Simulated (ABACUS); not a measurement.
The system is Sc3InN.

```xyz
5
Lattice="4.4482 0.0000 0.0000 0.0000 4.4482 0.0000 0.0000 0.0000 4.4482" Properties=species:S:1:pos:R:3 pbc="T T T"
In    0.0000    0.0000    0.0000
Sc    2.2241    0.0000    2.2241
Sc    0.0000    2.2241    2.2241
Sc    2.2241    2.2241    0.0000
N     2.2241    2.2241    2.2241
```

* Program: ABACUS 3.10.1
* Task: single point
* Functional: PBE
* Potentials or basis: PseudoDojo NC SR 0.4.1 PBE standard
* Cutoff: 1143 eV
* Density cutoff: 4572 eV
* Basis: plane waves
* k mesh: 6 × 6 × 6
* Occupations: fermi-dirac, width 0.05 eV
* Spin: no spin polarisation

On this cell: pressure 1.6 GPa; largest force zero by symmetry; band gap on the k mesh none (metal or under the smearing width).

The same run follows on a disturbed copy (atoms moved at random, drawn with an rms of 0.05 Å):

```
In Sc N
1.0
     4.44820    0.00000    0.00000
     0.00000    4.44820    0.00000
     0.00000    0.00000    4.44820
In Sc N
1 3 1
Cartesian
  0.0348 -0.0040 0.0068
  2.2087 -0.0014 2.2189
  -0.0099 2.1930 2.2279
  2.2232 2.2606 -0.0403
  2.2045 2.2593 2.1941
```

Task: What changes?

Result: The energy (extrapolated to zero smearing) moves by +6.3 meV/atom; pressure 1.7 GPa; largest force 0.425 eV/Å; band gap on the k mesh none (metal or under the smearing width).

Forces on the atoms (eV/Å):
```
In  -0.261  0.082 -0.100
Sc   0.121  0.234 -0.121
Sc  -0.024  0.302 -0.196
Sc   0.000 -0.259  0.337
N    0.164 -0.359  0.080
```

Caveats: there are fewer bands than atomic start orbitals, so a level may be missed at k points of high symmetry.

Timing: of two timed runs behind this (PBE single point; inputs of 5 atoms), the shorter needed 15 s of wall time and the longer 95 s, on 4 MPI ranks of AMD EPYC 9R45 (Zen 5). Launch command: `OMP_NUM_THREADS=1 mpirun -np 4 abacus > log`. The hosts were shared with other jobs.
